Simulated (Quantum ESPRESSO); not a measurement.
## MnBr2 under changes of volume

One of the cells (26.075 Å³/atom); the others are scaled copies at fixed shape and fractional positions:

```
Br Mn
1.0
     3.82000    0.00000    0.00000
    -1.91000    3.30822    0.00000
     0.00000    0.00000    6.19000
Br Mn
2 1
Direct
  0.66667 0.33333 0.75000
  0.33333 0.66667 0.25000
  0.00000 0.00000 0.00000
```

- Program: Quantum ESPRESSO 7.5
- Functional: PBEsol
- Potentials or basis: GBRV 1.5 PBEsol
- Cutoff: 612 eV
- Density cutoff: 4898 eV
- k mesh: 8 × 8 × 5
- Occupations: fermi-dirac, width 0.05 eV
- Spin: collinear spin, ferromagnetic start
- Starting moments: [0.0, 0.0, 4.0] μB

| volume (Å³/atom) | energy over the lowest point (meV/atom) | pressure (GPa) | gap on the mesh (eV) |
| --- | --- | --- | --- |
| 24.511 | ? | ? | ? |
| 25.032 | 0.00 | 0.4 | 1.24 |
| 25.554 | 0.05 | -0.6 | 1.32 |
| 26.075 | 3.07 | -1.4 | 1.40 |
| 26.597 | 8.77 | -2.2 | 1.47 |
| 27.118 | 16.86 | -2.9 | 1.54 |
| 27.640 | 27.06 | -3.5 | 1.60 |

Question: What does the run at 24.511 Å³/atom give?

Answer: Energy over the lowest point 3.32 meV/atom; pressure 1.5 GPa; gap on the mesh 1.15 eV.

Worked out: A Birch-Murnaghan fit of order 3 (a polynomial in V^(-2/3)) to the other rows has its minimum at 25.28 Å³/atom with B0 = V·E''(V) = 47 GPa and B' = 4.5 at fixed shape and positions, which overstates the stiffness. It gives 3.31 meV/atom at 24.511 Å³/atom, against the run's 3.32, and -dE/dV = 1.6 GPa, against 1.5. A straight line through the other rows of the gap, of slope 3.65 eV per unit of ln V, extrapolates to 1.17 eV, against the run's 1.15.

Energies are extrapolated to zero smearing.

Caveats: an odd mesh through Γ misses points on the zone boundary, where band edges often lie; this functional lacks dispersion, which binds the layers, so the pressure and a relaxed spacing across them are unreliable. Spin-orbit coupling on Br is left out.

Run times: 7 timed runs behind this (PBEsol single point; inputs of 3 atoms) needed 54 to 66 s of wall time each (median 56 s), on 2 MPI ranks of Intel Xeon Platinum 8488C (Sapphire Rapids). Launch command: `OMP_NUM_THREADS=1 mpirun -n 2 pw.x -nk 2 -in pw.in > pw.out`. The hosts were shared with other jobs.
